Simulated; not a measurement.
The system is Hf2H2Pd.

```xyz
5
Lattice="-1.6204 1.6204 6.0309 1.6204 -1.6204 6.0309 1.6204 1.6204 -6.0309" Properties=species:S:1:pos:R:3 pbc="T T T"
Hf    0.0000    0.0000    4.3258
Hf    0.0000    0.0000    7.7360
Pd    0.0000    0.0000    0.0000
H     1.6204    0.0000    3.0155
H     0.0000    1.6204    3.0155
```

The cell comes from a database or a generator and needn't be the stable form of this composition.

```yaml
Program: an electronic-structure code
Task: single point
Functional: PBE
Potentials_or_basis: built-in PAW
Cutoff: "420 eV (not typed: the program's choice for these potentials)"
k_mesh: 11 × 11 × 11
Occupations: fermi-dirac, width 0.05 eV
Spin: no spin polarisation
```

On this cell: pressure 0.6 GPa; largest force 0.121 eV/Å; band gap on the k mesh none (metal or under the smearing width).

The same run follows on a disturbed copy (atoms moved at random, drawn with an rms of 0.05 Å):

```xyz
5
Lattice="-1.6204 1.6204 6.0309 1.6204 -1.6204 6.0309 1.6204 1.6204 -6.0309" Properties=species:S:1:pos:R:3 pbc="T T T"
Hf   -0.0001    0.0050    4.2845
Hf    0.0275   -0.0071    7.7608
Pd   -0.0031   -0.0387   -0.0098
H     1.6199    0.0374    3.0436
H    -0.0076    1.6036    2.9619
```

**Question.** What changes?

**Answer.** The energy (extrapolated to zero smearing) moves by +5.8 meV/atom; pressure 0.5 GPa; largest force 0.480 eV/Å; band gap on the k mesh none (metal or under the smearing width).

Forces on the atoms (eV/Å):
```
Hf  -0.015 -0.106  0.356
Hf  -0.233  0.039 -0.417
Pd   0.067  0.172 -0.001
H    0.033 -0.179 -0.161
H    0.148  0.074  0.223
```

Stress tensor (GPa, compression positive):
```
 0.78  0.01  0.12
 0.01 -0.66 -0.27
 0.12 -0.27  1.39
```

Time and hardware: of two timed runs behind this (PBE single point; inputs of 5 atoms), the shorter needed 8.2 s of wall time and the longer 73 s, on 2 threads of Intel Xeon at 2.7 GHz. Launch command: `dft run input.yaml --threads 2 --pin off --max-ram 5120MiB --backend cpu --events-out ev --progress --plain --runs-dir out`. The hosts were shared with other jobs. The program was a development build.
